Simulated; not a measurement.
**HfS: an axial (c/a) deformation path**

An exercise on one series of results from a longer session: the logs are not shown, and one member is left open.

Method: DFT PBE, scalar-relativistic, plane waves, PAW.

1 further run of the same task is left out (set aside as unsound or not needed).

### The starting structure

The structure is hexagonal, space group P-6m2 (No. 187). The conventional cell has a = 3.385 Å, b = 3.385 Å, c = 3.429 Å, α = 90.00°, β = 90.00°, γ = 120.00°. Around Hf (site symmetry -6m2) lie 6 S at 2.60 Å. Around S (site symmetry -6m2) lie 6 Hf at 2.60 Å.

Coordinates:

```cif
data_structure
_symmetry_space_group_name_H-M 'P 1'
_symmetry_Int_Tables_number 1
_cell_length_a 3.3852
_cell_length_b 3.3852
_cell_length_c 3.4292
_cell_angle_alpha 90.000
_cell_angle_beta 90.000
_cell_angle_gamma 120.000
_cell_volume 34.03
loop_
_atom_site_label
_atom_site_type_symbol
_atom_site_fract_x
_atom_site_fract_y
_atom_site_fract_z
_atom_site_occupancy
Hf1 Hf 0.00000 0.00000 0.00000 1
S1 S 0.66667 0.33333 0.50000 1
```

It goes back to an entry of the Materials Project, which need not be the stable form.

No relaxation comes first: the listed cell is the starting point.

The first run:

File input.yaml:

```yaml
crystal:
  lattice:
    - [3.3851959966, 0.0, 0.0]
    - [-1.6925979983, 2.9316657298, 0.0]
    - [0.0, 0.0, 3.42923596]
  atoms:
    - { symbol: Hf, position: [0.0, 0.0, 0.0] }
    - { symbol: S, position: [0.6666666667, 0.3333333333, 0.5] }
basis:
  ecutwfc: 420
kpoints:
  mp_grid: { grid: [18, 18, 16] }
hamiltonian:
  xc: pbe
scf:
  occupations: { method: gaussian, width: 0.15 }
output:
  forces: true
  stress: true
  eigenvalues: true
```

Among the steps run: The undisturbed cell; Point ρ = 0.850; ρ = 1.200; Point ρ = 0.920; Point ρ = 1.100.

One table of the session follows, with a row left open; its other results are not shown here.

The scan, with free energies counted from the undisturbed cell:

| ρ | ΔE (meV/atom) | pressure (GPa) |
| --- | --- | --- |
| 0.850 | 174.4 | 6.6 |
| 0.920 | ? | ? |
| 1.000 | 0.0 | 2.2 |
| 1.100 | 45.9 | 1.5 |
| 1.200 | 186.3 | 1.8 |

**Question.** Estimate the row for ρ = 0.920.

Worked estimate for «ΔE (meV/atom)». A straight line through the neighbours (0.850, 174.4) and (1.000, 0.0) gives 174.4 + (0.0 − 174.4) × (0.920 − 0.850) / (1.000 − 0.850) = 93.0; a parabola fitted to 3 rows on both sides gives 56.7.

As computed: ΔE (meV/atom): 45.5; pressure (GPa): 3.9. In «ΔE (meV/atom)» the line misses by +47.5 and the parabola by +11.2.

Timing: 5 of the runs behind this (PBE single point; inputs of 2 atoms) took 21 to 26 s of wall time each (median 22 s), on one thread (processor not recorded). The program was a development build.
